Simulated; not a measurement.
Crystal: MgAl2C2.

```
Al Mg C
1.0
     3.37700    0.00000    0.00000
    -1.68850    2.92457    0.00000
     0.00000    0.00000    5.81700
Al Mg C
2 1 2
Cartesian
  1.6885 0.9749 3.6222
  0.0000 1.9497 2.1948
  0.0000 0.0000 0.0000
  1.6885 0.9749 1.5438
  0.0000 1.9497 4.2732
```

- Program: an electronic-structure code
- Task: relaxation of cell and atoms
- Functional: LDA
- Potentials or basis: built-in PAW
- Cutoff: 420 eV (not typed: the program's choice for these potentials)
- k mesh: 9 × 9 × 5
- Occupations: fermi-dirac, width 0.05 eV
- Spin: no spin polarisation

At the start: volume 11.49 Å³/atom.

Task: Where does the relaxation end?

Result: It ends after 9 steps and the volume is 11.07 Å³/atom (-3.7 %); space group P-3m1 (No. 164, to 0.05 Å).

The path:
| step | energy change (eV) | largest force (eV/Å) | volume (Å³) |
| --- | --- | --- | --- |
| 1 | 0.0000 | 2.9940 | 57.45 |
| 2 | -0.3951 | 1.1496 | 55.53 |
| 3 | -0.5111 | 0.2947 | 54.68 |
| 4 | -0.5277 | 0.0622 | 55.23 |
| 5 | -0.5285 | 0.0088 | 55.40 |
| 6 | -0.5285 | 0.0011 | 55.38 |
| 7 | -0.5257 | 0.0020 | 55.38 |
| 8 | -0.5257 | 0.0018 | 55.34 |
| 9 | -0.5257 | 0.0018 | 55.34 |

Final structure:
```cif
data_structure
_symmetry_space_group_name_H-M 'P 1'
_symmetry_Int_Tables_number 1
_cell_length_a 3.3469
_cell_length_b 3.3469
_cell_length_c 5.7049
_cell_angle_alpha 90.000
_cell_angle_beta 90.000
_cell_angle_gamma 120.000
_cell_volume 55.34
loop_
_atom_site_label
_atom_site_type_symbol
_atom_site_fract_x
_atom_site_fract_y
_atom_site_fract_z
_atom_site_occupancy
Al1 Al 0.66667 0.33333 0.65049 1
Al2 Al 0.33333 0.66667 0.34951 1
Mg1 Mg 0.00000 0.00000 0.00000 1
C1 C 0.66667 0.33333 0.26891 1
C2 C 0.33333 0.66667 0.73109 1
```

Caveat: the plane-wave basis is chosen anew once the cell has moved, so the energies of steps on either side of that aren't comparable; the PAW data sets come from PBE, with cores solved anew for the run's functional, which leaves a small shift of forces and pressure.

The LDA cell relaxation behind this (5 atoms in its input) took 19 s of wall time on 2 threads of Intel Xeon Platinum 8259CL (Skylake/Cascade Lake), with a peak memory of 0.42 GiB. Launch command: `dft run input.yaml --threads 2 --pin off --max-ram 5632MiB --backend cpu --events-out ev --progress --plain --runs-dir out`. The host was shared with other jobs. The program was a development build.
